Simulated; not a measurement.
# ZnIn2S4: lattice vibrations and screening

The task, for ZnIn2S4: find the equilibrium cell, tighten the relaxation for response calculations and compute the phonons at Γ and, if it has a gap, its response to an electric field.

Method: DFT PBEsol, scalar-relativistic, plane waves, PAW.

## (1) The system as given

It takes space group R3m (No. 160, trigonal). The conventional cell has a = 3.850 Å, b = 3.850 Å, c = 37.060 Å, α = 90.00°, β = 90.00°, γ = 120.00°. Zn (site symmetry 3m) is surrounded by 4 S at 2.33 to 2.38 Å. In (site symmetry 3m) is surrounded by 6 S at 2.66 to 2.68 Å. In (site symmetry 3m) has 4 S at 2.39 to 2.41 Å as nearest neighbours. Around S (site symmetry 3m) lie 1 Zn at 2.33 Å and 3 In at 2.68 Å. S (site symmetry 3m) is surrounded by 3 In at 2.39 Å. S (site symmetry 3m) has 4 In at 2.41 to 2.66 Å as nearest neighbours. S (site symmetry 3m) has 3 Zn at 2.38 Å as nearest neighbours.

Structure file:

```
Zn In S
1.0
     1.92500    1.11140   12.35333
    -1.92500    1.11140   12.35333
     0.00000   -2.22280   12.35333
Zn In S
1 2 4
Direct
  0.39600 0.39600 0.39600
  0.16600 0.16600 0.16600
  0.93700 0.93700 0.93700
  0.45900 0.45900 0.45900
  0.29400 0.29400 0.29400
  0.87200 0.87200 0.87200
  0.04000 0.04000 0.04000
```

The structure comes from the Crystallography Open Database.

## (2) Quick check of gap, pressure and forces

Input file input.yaml:

```yaml
crystal:
  lattice:
    - [1.925, 1.1113992682, 12.3533333333]
    - [-1.925, 1.1113992682, 12.3533333333]
    - [0.0, -2.2227985364, 12.3533333333]
  atoms:
    - { symbol: Zn, position: [0.396, 0.396, 0.396] }
    - { symbol: In, position: [0.166, 0.166, 0.166] }
    - { symbol: In, position: [0.937, 0.937, 0.937] }
    - { symbol: S, position: [0.459, 0.459, 0.459] }
    - { symbol: S, position: [0.294, 0.294, 0.294] }
    - { symbol: S, position: [0.872, 0.872, 0.872] }
    - { symbol: S, position: [0.04, 0.04, 0.04] }
basis:
  ecutwfc: 420
kpoints:
  mp_grid: { grid: [6, 6, 6] }
hamiltonian:
  xc: pbesol
scf:
  occupations: { method: gaussian, width: 0.1 }
output:
  forces: true
  stress: true
  eigenvalues: true
```

Command:

```console
dft run input.yaml --threads 2 --pin off --max-ram 7168MiB --backend cpu --events-out ev --progress --plain --runs-dir out
```

The log of the run, cut to the lines that bear on the results:

```text
Warning: RAYON_NUM_THREADS=2 ignored (pool sized by the plan → 2); use --threads N
[...]
Pseudopotentials: kind: paw
Pseudopotential: Zn, paw, valence charge 12, recommended cutoff 420 eV (normal), Zn.paw
Pseudopotential: In, paw, valence charge 13, recommended cutoff 420 eV (normal), In.paw
Pseudopotential: S, paw, valence charge 6, recommended cutoff 420 eV (normal), S.paw
Functional definition: PBEsol
[...]
Crystal: 7 atoms, lattice volume = 158.576 Å³
Basis set: ecut = 420 eV, 3107 PW (Γ), FFT grids on a1−a3, a2−a3, a3, exchange–correlation on 54×54×180 points (8 copies of the dense FFT grid, shifted against one another)
Bands: 38, of which v1, the nominal top of the filled ones, is band 31 counted from 1 (30 counted from 0)
[...]
Free energy (F): -17874.993629 eV
[...]
E sigma→0 (E₀):  -17874.991745 eV
Entropy (-TS):   -0.003769 eV (-0.538 meV/atom)
Fermi energy:    7.172337 eV
[...]
--- Forces (eV/Å), atoms counted from 1 ---
  atom   1  Zn    -0.00000000     0.00000000    -1.03511940
  atom   2  In    -0.00000000     0.00000000    -1.31608361
  atom   3  In    -0.00000000    -0.00000000    -0.28420253
  atom   4  S      0.00000000    -0.00000000     1.54797068
  atom   5  S      0.00000000    -0.00000000     1.22487129
  atom   6  S     -0.00000000    -0.00000000    -0.72694150
  atom   7  S      0.00000000    -0.00000000     0.58950628
[...]
--- Stress (GPa, compression-positive) ---
        0.869949       0.000000       0.000000
        0.000000       0.869949      -0.000000
        0.000000      -0.000000      -0.093742
  P = ⅓ Tr σ = 0.5487 GPa (5.487 kbar)
--- Band table (eV; the first three rows and the last of 32) ---
[...]
```

It took 7.7 s on 2 threads of Arm Neoverse V2, shared host; peak memory 0.47 GiB.

From the probe: pressure 0.5 GPa, largest force 1.55 eV/Å, gap on this mesh none (metal). With stress or forces this large, a rough relaxation on a coarse mesh goes ahead of the careful one.

## (3) Rough relaxation on the coarse mesh

Edit input.yaml of step 2 so:

```diff
@@ -25 +25,6 @@
   eigenvalues: true
+relax:
+  adjacent_minimum: "off"
+  f_tol: 0.05
+  max_steps: 80
+  cell: { stress_tol: 0.5 }
```

Command:

```console
dft run input.yaml --threads 2 --pin off --max-ram 7168MiB --backend cpu --events-out ev --progress --plain --runs-dir out
```

The log of the run:

```text
Warning: RAYON_NUM_THREADS=2 ignored (pool sized by the plan → 2); use --threads N
basis.fft_grid_basis auto: the FFT boxes are laid along the combinations [[1, 0, -1], [0, 1, -1], [0, 0, 1]] of the cell's own vectors, 3.850, 3.850 and 12.552 Å long. The dense box has 27×27×90 points. Along the cell's own vectors, as sized, it would have 90×90×90, 11.11 times as many. Of the 6 symmetry operations that the crystal satisfies within crystal.symmetry.tolerance (time reversal apart; of a slab, those that keep its plane) the dense box along the cell's own vectors carries 6, and the one as laid loses 4 of those. basis.fft_grid_basis: typed keeps the cell's own vectors: state it where this run's energies or levels are differenced outside the engine with another run's, or held beside a run that keeps those vectors.
Engine: dft, aarch64-unknown-linux-gnu
[... 5 set-up lines as earlier in the session ...]
  exchange = pbesol_x
  correlation = pbesol_c
Crystal: 7 atoms, lattice volume = 158.576 Å³
Basis set: ecut = 420 eV, 3107 PW (Γ), FFT grids on a1−a3, a2−a3, a3, exchange–correlation on 54×54×180 points (8 copies of the dense FFT grid, shifted against one another)
Bands: 38, of which v1, the nominal top of the filled ones, is band 31 counted from 1 (30 counted from 0)
Symmetry: 6 space group operations
Space group: R3m (ITA 160), of the structure as read, at distance tolerance 5.4e-5 Å
k-points: 32 of 216 (time reversal used)
Non-local potential: Zn, projectors of the file, l = 0: 2, l = 1: 2, l = 2: 3, l = 3: 1
Non-local potential: In, projectors of the file, l = 0: 2, l = 1: 2, l = 2: 2, l = 3: 2
Non-local potential: S, projectors of the file, l = 0: 2, l = 1: 2, l = 2: 2
PAW form: soft (Blöchl's): semilocal exchange-correlation on the pseudo side does not see the compensation charge
PAW frozen core: Zn, regenerated for the run's functional, and the local potential with it (the file was generated under x = pbe(κ = 0.804, μ = 0.2195149727645171), c = pbe(β = 0.06672455060314922))
PAW frozen core: In, regenerated for the run's functional, and the local potential with it (the file was generated under x = pbe(κ = 0.804, μ = 0.2195149727645171), c = pbe(β = 0.06672455060314922))
PAW frozen core: S, regenerated for the run's functional, and the local potential with it (the file was generated under x = pbe(κ = 0.804, μ = 0.2195149727645171), c = pbe(β = 0.06672455060314922))
PAW one-centre angular grid: Zn, 590 points (default); XC on 64 Gauss nodes
PAW one-centre angular grid: In, 590 points (default); XC on 64 Gauss nodes
PAW one-centre angular grid: S, 110 points (default); XC on 64 Gauss nodes
Initial density: superposition of atomic densities (neutral atoms: chi_scale 0, normalization atom), corrected by the library's trained network
Initial wavefunctions: pseudopotential atomic-orbital guess
Functional: x = pbesol(κ = 0.804, μ = 0.12345679012345678), c = pbesol(β = 0.046)
SCF iter   1: F=—  HF=-17875.020028 eV  |F-HF|=—  |Δ(HF+E_count)|=         —  Δρ=5.24e-3  dr2=9.02e-2  ethr=1.77e-3  ⟨swp⟩=6.9  Hψ=5260  notcnv=0
preconditioner: auto → LDOS  [insulator: Δε(μ)=0.297 eV  Ē_g=12.242 eV  σ=0.100 eV  W_gap=0.70  n_scr=44 (ndim 8)  ℏωp=23.2 eV  f_vac=0.028  D(μ)=0.53/eV (n_scr^D=2)  ε∞_Penn≈4.6  β→1.0]
SCF iter   2: F=—  HF=-17875.023513 eV  |F-HF|=—  |Δ(HF+E_count)|=   3.49e-3  Δρ=5.31e-3  dr2=1.13e-1  ethr=1.46e-4  ⟨swp⟩=2.0  Hψ=2614  notcnv=0  defer=74
SCF iter   3: F=—  HF=-17874.994795 eV  |F-HF|=—  |Δ(HF+E_count)|=   2.87e-2  Δρ=1.09e-3  dr2=5.42e-3  ethr=1.46e-4  ⟨swp⟩=2.1  Hψ=1931  notcnv=0  defer=74
SCF iter   4: F=—  HF=-17874.993750 eV  |F-HF|=—  |Δ(HF+E_count)|=   1.04e-3  Δρ=3.25e-4  dr2=4.16e-4  ethr=8.74e-6  ⟨swp⟩=2.0  Hψ=1926  notcnv=0  defer=12
SCF iter   5: F=—  HF=-17874.993658 eV  |F-HF|=—  |Δ(HF+E_count)|=   9.28e-5  Δρ=1.24e-4  dr2=7.74e-5  ethr=6.71e-7  ⟨swp⟩=2.0  Hψ=1743  notcnv=0  defer=12
SCF iter   6: F=—  HF=-17874.993630 eV  |F-HF|=—  |Δ(HF+E_count)|=   2.73e-5  Δρ=3.80e-5  dr2=7.89e-6  ethr=1.25e-7  ⟨swp⟩=2.0  Hψ=1597  notcnv=0  defer=8
SCF iter   7: F=—  HF=-17874.993629 eV  |F-HF|=—  |Δ(HF+E_count)|=   1.27e-6  Δρ=1.15e-5  dr2=2.72e-7  ethr=1.27e-8  ⟨swp⟩=2.1  Hψ=1536  notcnv=0  defer=8
SCF iter   8: F=-17874.993629 eV  HF=-17874.993629 eV  |F-HF|=3.81e-8  |Δ(HF+E_count)|=   2.48e-8  Δρ=4.69e-6  dr2=6.17e-8  ethr=1.61e-10  ⟨swp⟩=9.8  Hψ=5574  notcnv=0
SCF 1 converged in 8 iterations: F = -17874.993629 eV  dr2 = 6.17e-8
relax step   1: F+E_penalty+E_count = -17874.99362890 eV  Δ(F+E_penalty+E_count) = +0.000e0 eV  max|allowed force component| = 1.548e0 eV/Å  Δτ_max = 0.0000 Å  P = +0.549 GPa  Ω = 158.576 Å³  (8 SCF iters, dr2 threshold 1.00e-7 eV, accepted)
Crystal: 7 atoms, lattice volume = 156.184 Å³
Basis set: ecut = 420 eV, 3101 PW (Γ), FFT grids on a1−a3, a2−a3, a3, exchange–correlation on 54×54×180 points (8 copies of the dense FFT grid, shifted against one another)
Initial density: handed on by an earlier stage of this run
Initial wavefunctions: those handed on with the density
iter 1 solved again at ethr=2.63e-4 eV; its pass at ethr=3.10e-3 eV (dr2=1.63e-1 eV) is discarded
SCF iter   1: F=—  HF=-17875.362307 eV  |F-HF|=—  |Δ(HF+E_count)|=         —  Δρ=1.02e-2  dr2=1.63e-1  ethr=2.63e-4  ⟨swp⟩=1.0  Hψ=6528  notcnv=0
preconditioner: auto → LDOS  [insulator: Δε(μ)=0.151 eV  Ē_g=12.279 eV  σ=0.100 eV  W_gap=0.71  n_scr=44 (ndim 8)  ℏωp=23.4 eV  f_vac=0.025  D(μ)=0.37/eV (n_scr^D=2)  ε∞_Penn≈4.6  β→1.0]
SCF iter   2: F=—  HF=-17875.414187 eV  |F-HF|=—  |Δ(HF+E_count)|=   5.19e-2  Δρ=7.22e-3  dr2=5.49e-1  ethr=2.63e-4  ⟨swp⟩=3.3  Hψ=3637  notcnv=0  defer=46  recentre
preconditioner: auto → Resta (q_TF=auto, 2.339 Å⁻¹)  ε∞=4.6  [insulator: Δε(μ)=0.161 eV  Ē_g=12.279 eV  σ=0.100 eV  W_gap=0.62  n_scr=44 (ndim 8)  ℏωp=23.4 eV  f_vac=0.026  D(μ)=0.15/eV (n_scr^D=0)  ε∞_Penn≈4.6  β→0.5]
SCF iter   3: F=—  HF=-17875.312463 eV  |F-HF|=—  |Δ(HF+E_count)|=   1.02e-1  Δρ=3.31e-3  dr2=1.15e-2  ethr=2.63e-4  ⟨swp⟩=3.1  Hψ=2358  notcnv=0  defer=63
SCF iter   4: F=—  HF=-17875.309355 eV  |F-HF|=—  |Δ(HF+E_count)|=   3.11e-3  Δρ=5.17e-4  dr2=5.04e-4  ethr=1.86e-5  ⟨swp⟩=2.2  Hψ=2159  notcnv=0  defer=60
SCF iter   5: F=—  HF=-17875.309392 eV  |F-HF|=—  |Δ(HF+E_count)|=   3.64e-5  Δρ=3.51e-4  dr2=1.46e-4  ethr=8.13e-7  ⟨swp⟩=2.0  Hψ=1908  notcnv=0  defer=60
SCF iter   6: F=—  HF=-17875.309338 eV  |F-HF|=—  |Δ(HF+E_count)|=   5.39e-5  Δρ=1.08e-4  dr2=1.72e-5  ethr=2.35e-7  ⟨swp⟩=2.2  Hψ=1708  notcnv=0  defer=60
SCF iter   7: F=—  HF=-17875.309343 eV  |F-HF|=—  |Δ(HF+E_count)|=   5.52e-6  Δρ=3.48e-5  dr2=2.39e-6  ethr=2.78e-8  ⟨swp⟩=2.0  Hψ=1682  notcnv=0  defer=60
SCF iter   8: F=-17875.309346 eV  HF=-17875.309345 eV  |F-HF|=2.62e-7  |Δ(HF+E_count)|=   2.28e-6  Δρ=1.05e-5  dr2=2.80e-7  ethr=1.13e-9  ⟨swp⟩=11.8  Hψ=6173  notcnv=0
SCF 2 converged in 8 iterations: F = -17875.309346 eV  dr2 = 2.80e-7
relax step   2: F+E_penalty+E_count = -17875.30934574 eV  Δ(F+E_penalty+E_count) = -3.157e-1 eV  max|allowed force component| = 7.920e-1 eV/Å  Δτ_max = 0.1950 Å  P = +0.771 GPa  Ω = 156.184 Å³  energy of the carried Pulay correction = +5.720e-4 eV  (8 SCF iters, dr2 threshold 7.00e-7 eV, accepted)
Crystal: 7 atoms, lattice volume = 152.431 Å³
Basis set: ecut = 420 eV, 3015 PW (Γ), FFT grids on a1−a3, a2−a3, a3, exchange–correlation on 54×54×180 points (8 copies of the dense FFT grid, shifted against one another)
iter 1 solved again at ethr=2.80e-4 eV; its pass at ethr=3.10e-3 eV (dr2=1.74e-1 eV) is discarded
SCF iter   1: F=—  HF=-17875.376142 eV  |F-HF|=—  |Δ(HF+E_count)|=         —  Δρ=1.05e-2  dr2=1.76e-1  ethr=2.80e-4  ⟨swp⟩=1.6  Hψ=6736  notcnv=0
preconditioner: auto → Resta (q_TF=auto, 2.348 Å⁻¹)  ε∞=4.7  [insulator: Δε(μ)=0.220 eV  Ē_g=12.281 eV  σ=0.100 eV  W_gap=0.81  n_scr=38 (ndim 8)  ℏωp=23.7 eV  f_vac=0.019  D(μ)=0.09/eV (n_scr^D=0)  ε∞_Penn≈4.7]
SCF iter   2: F=—  HF=-17875.339332 eV  |F-HF|=—  |Δ(HF+E_count)|=   3.68e-2  Δρ=5.01e-3  dr2=2.86e-2  ethr=2.80e-4  ⟨swp⟩=2.9  Hψ=2337  notcnv=0
SCF iter   3: F=—  HF=-17875.333585 eV  |F-HF|=—  |Δ(HF+E_count)|=   5.75e-3  Δρ=1.19e-3  dr2=3.07e-3  ethr=4.61e-5  ⟨swp⟩=2.8  Hψ=2379  notcnv=0  defer=1
SCF iter   4: F=—  HF=-17875.333411 eV  |F-HF|=—  |Δ(HF+E_count)|=   1.74e-4  Δρ=4.39e-4  dr2=4.47e-4  ethr=4.96e-6  ⟨swp⟩=2.1  Hψ=1661  notcnv=0  defer=1
SCF iter   5: F=—  HF=-17875.333425 eV  |F-HF|=—  |Δ(HF+E_count)|=   1.40e-5  Δρ=2.97e-4  dr2=1.02e-4  ethr=7.21e-7  ⟨swp⟩=2.0  Hψ=1727  notcnv=0  defer=1
SCF iter   6: F=—  HF=-17875.333398 eV  |F-HF|=—  |Δ(HF+E_count)|=   2.71e-5  Δρ=1.18e-4  dr2=1.82e-5  ethr=1.64e-7  ⟨swp⟩=3.0  Hψ=1851  notcnv=0  defer=1
SCF iter   7: F=—  HF=-17875.333404 eV  |F-HF|=—  |Δ(HF+E_count)|=   5.27e-6  Δρ=3.43e-5  dr2=2.77e-6  ethr=2.94e-8  ⟨swp⟩=2.0  Hψ=1707  notcnv=0  defer=1
SCF iter   8: F=-17875.333407 eV  HF=-17875.333406 eV  |F-HF|=2.17e-7  |Δ(HF+E_count)|=   2.84e-6  Δρ=1.03e-5  dr2=2.52e-7  ethr=1.13e-9  ⟨swp⟩=10.9  Hψ=6458  notcnv=0
SCF 3 converged in 8 iterations: F = -17875.333407 eV  dr2 = 2.52e-7
relax step   3: F+E_penalty+E_count = -17875.33340669 eV  Δ(F+E_penalty+E_count) = -2.406e-2 eV  max|allowed force component| = 5.050e-1 eV/Å  Δτ_max = 0.1886 Å  P = +0.726 GPa  Ω = 152.431 Å³  energy of the carried Pulay correction = +1.487e-3 eV  (8 SCF iters, dr2 threshold 7.00e-7 eV, accepted)
[... 11 lines left out ...]
relax step   4: F+E_penalty+E_count = -17875.40822478 eV  Δ(F+E_penalty+E_count) = -7.482e-2 eV  max|allowed force component| = 2.481e-1 eV/Å  Δτ_max = 0.2000 Å  P = +0.036 GPa  Ω = 156.625 Å³  energy of the carried Pulay correction = +4.658e-4 eV  (7 SCF iters, dr2 threshold 7.00e-7 eV, accepted)
[... 11 lines left out ...]
relax step   5: F+E_penalty+E_count = -17875.41440264 eV  Δ(F+E_penalty+E_count) = -6.178e-3 eV  max|allowed force component| = 2.345e-1 eV/Å  Δτ_max = 0.0377 Å  P = +0.110 GPa  Ω = 156.958 Å³  energy of the carried Pulay correction = +3.858e-4 eV  (7 SCF iters, dr2 threshold 7.00e-7 eV, accepted)
[... 11 lines left out ...]
relax step   6: F+E_penalty+E_count = -17875.41735149 eV  Δ(F+E_penalty+E_count) = -2.949e-3 eV  max|allowed force component| = 3.799e-2 eV/Å  Δτ_max = 0.0157 Å  P = -0.003 GPa  Ω = 157.610 Å³  energy of the carried Pulay correction = +2.299e-4 eV  (6 SCF iters, dr2 threshold 7.00e-7 eV, accepted)
Initial wavefunctions: pseudopotential atomic-orbital guess (no wavefunctions were taken with the density)
iter 1 solved again at ethr=1.19e-7 eV; its pass at ethr=3.10e-3 eV (dr2=7.39e-5 eV) is discarded
SCF iter   1: F=—  HF=-17875.417012 eV  |F-HF|=—  |Δ(HF+E_count)|=         —  Δρ=8.05e-5  dr2=4.49e-7  ethr=1.19e-7  ⟨swp⟩=3.0  Hψ=8523  notcnv=0
preconditioner: auto → Resta (q_TF=auto, 2.335 Å⁻¹)  ε∞=4.6  [insulator: Δε(μ)=0.280 eV  Ē_g=12.246 eV  σ=0.100 eV  W_gap=0.92  n_scr=44 (ndim 8)  ℏωp=23.3 eV  f_vac=0.027  D(μ)=0.04/eV (n_scr^D=0)  ε∞_Penn≈4.6]
SCF iter   2: F=—  HF=-17875.417101 eV  |F-HF|=—  |Δ(HF+E_count)|=   8.93e-5  Δρ=4.12e-5  dr2=1.73e-7  ethr=7.24e-10  ⟨swp⟩=2.0  Hψ=1808  notcnv=0
SCF iter   3: F=—  HF=-17875.417130 eV  |F-HF|=—  |Δ(HF+E_count)|=   2.94e-5  Δρ=7.26e-6  dr2=4.81e-8  ethr=2.79e-10  ⟨swp⟩=2.0  Hψ=1769  notcnv=0
SCF iter   4: F=-17875.417130 eV  HF=-17875.417130 eV  |F-HF|=3.92e-8  |Δ(HF+E_count)|=   6.45e-8  Δρ=1.95e-6  dr2=6.46e-9  ethr=1.13e-11  ⟨swp⟩=3.9  Hψ=5170  notcnv=0
SCF 7 converged in 4 iterations: F = -17875.417130 eV  dr2 = 6.46e-9
relax step   7: F+E_penalty+E_count = -17875.41713046 eV  Δ(F+E_penalty+E_count) = +2.210e-4 eV  max|allowed force component| = 3.790e-2 eV/Å  Δτ_max = 0.0000 Å  P = -0.003 GPa  Ω = 157.610 Å³  stress off target by 7.04e-2 GPa  SCF on the basis re-selected at this cell (its energy is not comparable with the rows above)  (4 SCF iters)
basis re-selected at this cell: Δ(F+E_penalty+E_count) = +2.210e-4 eV, ΔP = -0.000 GPa vs the last step (what re-selecting the basis moved, of the pressure what is left beyond the Pulay correction that the steps carried, after the strain that the cell walked since its last selection, with what the two solves' SCF thresholds leave and, on support functions, any second-order correction that the steps lacked; it is no measure of the basis error at this ecutwfc). This SCF's stress stands 7.04e-2 GPa from its target on what of the cell is left free (relax.cell.stress_tol is 5.00e-1 GPa) and its largest allowed force component is 3.79e-2 eV/Å (relax.f_tol is 5.00e-2 eV/Å): within both
SCF converged after 4 iterations
Free energy (F): -17875.417130 eV
Harris-Foulkes:  -17875.417130 eV  (|F-HF|=3.92e-8)
Internal energy: -17875.416906 eV  (E = F + TS)
E sigma→0 (E₀):  -17875.417018 eV
Entropy (-TS):   -0.000225 eV (-0.032 meV/atom)
Fermi energy:    6.924651 eV
--- Per-component energies (eV) ---
  E_band       = -115.539142
  E_kinetic    = 1044.630512
  E_local      = -5160.644789  (includes V_loc(G=0)·N_el)
  E_nonlocal   = 1470.371275
  E_hartree    = 2079.294310
  E_xc         = -944.781091
  E_vxc        = -599.030675  (∫ρ·V_xc dr)
  E_paw        = -12300.884075  (= ΣΔE_a)
  E_vpaw       = -1029.456684  (= ΣTr[D̂ρ^β])
  E_aug_tail   = -0.000305  (compensation charges beyond the density's cutoff)
  E_ewald      = -4064.919700
  E_core_change = 1.516957  (= ΣΔE_core)
  E_smearing   = -0.000225  (= −TS)
  E_closure    = 0.000000  (closes the sum)
  Σ components = -17875.417130   (vs F -17875.417130, Δ=0.00e0)
--- Forces (eV/Å), atoms counted from 1 ---
  atom   1  Zn     0.00000000     0.00000000     0.03789984
  atom   2  In    -0.00000000    -0.00000000    -0.00335747
  atom   3  In    -0.00000000    -0.00000000    -0.00855097
  atom   4  S      0.00000000     0.00000000    -0.03009989
  atom   5  S      0.00000000     0.00000000     0.00141088
  atom   6  S     -0.00000000    -0.00000000     0.01835601
  atom   7  S     -0.00000000    -0.00000000    -0.01566855
  max |Σ_I F_I| component: 1.02e-5 eV/Å
--- Stress (GPa, compression-positive) ---
       -0.039569       0.000000      -0.000000
        0.000000      -0.039569      -0.000000
       -0.000000      -0.000000       0.070410
  P = ⅓ Tr σ = -0.0029 GPa (-0.029 kbar)
--- Band table (eV; the first three rows and the last of 32) ---
  k-point 0: bands = ["-8.7069", "-8.4834", "-8.4834", "-8.3020", "-8.3020", "-7.9368", "-7.9368", "-7.9339", "-7.7765", "-7.7765", "-7.5004", "-6.8757", "-5.9165", "-5.1931", "0.1786", "0.6134", "0.6134", "0.8689", "1.0891", "1.0891", "2.7128", "3.6322", "4.3439", "4.3439", "4.9806", "4.9806", "5.2889", "5.2889", "6.1871", "6.7470", "6.7470", "7.0277", "8.5547", "9.3371", "10.0492", "11.1280", "11.1280", "11.2251"]
  k-point 1: bands = ["-8.7499", "-8.5419", "-8.4596", "-8.3210", "-8.2989", "-8.0699", "-7.9158", "-7.8663", "-7.7951", "-7.7718", "-7.1834", "-6.6611", "-5.6664", "-5.0440", "0.2704", "0.6204", "0.6716", "0.9010", "1.0582", "1.0883", "2.3203", "3.1430", "3.5934", "4.0182", "4.0992", "4.4810", "4.5804", "5.3931", "5.4824", "6.2904", "6.3853", "8.0290", "8.9305", "10.0160", "10.5059", "10.9451", "11.4839", "11.5562"]
  k-point 2: bands = ["-8.8745", "-8.5689", "-8.4219", "-8.3462", "-8.2815", "-8.2490", "-7.8886", "-7.8360", "-7.7715", "-7.7462", "-6.4981", "-6.1234", "-5.2055", "-4.7462", "0.0787", "0.6895", "0.7906", "0.8161", "0.9926", "1.0970", "1.2119", "2.0395", "2.8509", "3.1592", "3.4648", "3.8512", "3.8834", "4.8853", "5.2924", "5.7885", "6.1417", "8.0434", "8.4064", "9.5705", "10.8006", "11.0591", "11.9785", "11.9975"]
  k-point 31: bands = ["-8.7070", "-8.4834", "-8.4834", "-8.3020", "-8.3020", "-7.9368", "-7.9368", "-7.9334", "-7.7765", "-7.7765", "-7.4916", "-6.9071", "-5.8520", "-5.2408", "0.1333", "0.6134", "0.6134", "1.0891", "1.0891", "1.1407", "2.1097", "4.3417", "4.3417", "4.4357", "4.9910", "4.9910", "5.2800", "5.2800", "5.3531", "6.7474", "6.7474", "7.7205", "8.3382", "9.3906", "9.8562", "11.1512", "11.1512", "11.2769"]
--- Relaxed structure (6 steps of the walk, 6 accepted, 1 SCFs on fresh bases) ---
  F+E_penalty+E_count = -17875.41713046 eV   max|allowed force component| = 3.790e-2 eV/Å   (the final SCF, on the basis selected at the relaxed cell)
  cell:  # Å, volume = 157.6097 Å³
    - [1.9360046370953317, 1.1177527983793505, 12.138906508121325]
    - [-1.9360046370953317, 1.1177527983793505, 12.138906508121325]
    - [-5.321912959876263e-18, -2.235505596758705, 12.138906508121325]
  atoms:
    - { symbol: Zn, position: [0.3910375266428488, 0.3910375266428488, 0.3910375266428488] }
    - { symbol: In, position: [0.16188673181457283, 0.16188673181457286, 0.16188673181457286] }
    - { symbol: In, position: [0.9371165958753602, 0.9371165958753602, 0.9371165958753602] }
    - { symbol: S, position: [0.4608176054166257, 0.4608176054166257, 0.46081760541662586] }
    - { symbol: S, position: [0.29980814250143123, 0.29980814250143123, 0.2998081425014313] }
    - { symbol: S, position: [0.8699541517303746, 0.8699541517303746, 0.8699541517303748] }
    - { symbol: S, position: [0.04337924601878654, 0.04337924601878654, 0.04337924601878655] }
```

Run time: 64 s. Hardware: 2 threads of Arm Neoverse V2, shared host; peak memory 0.51 GiB.

The steps of the relaxation:

```csv
step,E - E(step 1) (eV/cell),largest force component (eV/Å),pressure (GPa),volume (Å³)
1,0.0000,1.5480,0.55,158.58
2,-0.3157,0.7920,0.77,156.18
3,-0.3398,0.5050,0.73,152.43
4,-0.4146,0.2481,0.04,156.63
5,-0.4208,0.2345,0.11,156.96
6,-0.4237,0.0380,0.00,157.61
7,-0.4235,0.0379,0.00,157.61
```

Step 1 is the start. Step 7 repeats the geometry before it on a plane-wave basis chosen anew for that cell, so its energy need not be comparable with the rows above.

Lengths and angles in the start's conventional setting:

|  | before | after | change |
| --- | --- | --- | --- |
| a (Å) | 3.850 | 3.872 | +0.6 % |
| b (Å) | 3.850 | 3.872 | +0.6 % |
| c (Å) | 37.060 | 36.417 | -1.7 % |
| volume (Å³/atom) | 22.65 | 22.52 | -0.6 % |
| shortest distance (Å) | 2.335 | 2.296 | -1.7 % |
| space group (0.01 Å) | R3m | R3m | same |

Forces and stress were held to the start's 6 operations: a distortion of lower symmetry was not tested.

(Continued in part 2 of 4.)
